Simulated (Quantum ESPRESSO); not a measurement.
KNbO3: zone-centre phonons and dielectric response under several settings

```xyz
5
Lattice="4.0292 0.0000 0.0000 0.0000 4.0292 0.0000 0.0000 0.0000 4.0292" Properties=species:S:1:pos:R:3 pbc="T T T"
Nb    2.0146    2.0146    2.0146
K     0.0000    0.0000    0.0000
O     2.0146    2.0146    0.0000
O     2.0146    0.0000    2.0146
O     0.0000    2.0146    2.0146
```

Measurements of this composition are mostly on another form, of space group No. 38.

All runs used Quantum ESPRESSO 7.5; k mesh 6 × 6 × 6, shifted; no spin polarisation; cutoff 1143 eV; occupations smeared at first, fixed for the response.

```tsv
level	potentials	geometry	volume (Å³/atom)	pressure (GPa)	lowest optical mode without the field (cm⁻¹)	highest optical mode without the field (cm⁻¹)	highest mode with the field (cm⁻¹)	ε∞ (mean)	Born charge of atom 1 (e)	sum of the Born charges (e)
LDA	PseudoDojo 0.4.1 SR LDA standard	relaxed cell	?	0.0	?	?	?	?	?	?
PBE+D3(BJ)	PseudoDojo 0.4.1 SR PBE standard	relaxed cell	12.82	0.0	200i	484	777	6.30	9.56	0.03
vdW-DF-cx	PseudoDojo 0.4.1 SR PBE standard	given cell, atoms relaxed	13.08	-4.8	233i	463	744	6.44	9.63	0.04
```

Problem. What stands in the row left open?

Solution. Volume 12.35 Å³/atom; lowest optical mode without the field 141i cm⁻¹; highest optical mode without the field 513 cm⁻¹; highest mode with the field 814 cm⁻¹; ε∞ 6.26; Born charge of atom 1 9.45 e; sum of the Born charges 0.03 e.

Values marked i are imaginary: the cell is unstable against those modes at that level, or the meshes are too thin.

Caveats: some modes are imaginary; the potentials were made for another functional, which shifts forces and pressure (some runs); the cell is more than 3 GPa from zero pressure, which shifts response properties (some runs).

For the row left open. Caveat: some modes are imaginary.

Cost: 3 timed runs behind this took 13 to 21 min of wall time each, on one thread of Arm Neoverse V2 or Intel Xeon Platinum 8559C (Emerald Rapids). For example: LDA phonon run, 13 min; vdW-DF-cx phonon run, 21 min. Each time covers all that its run computed. The hosts were shared with other jobs.
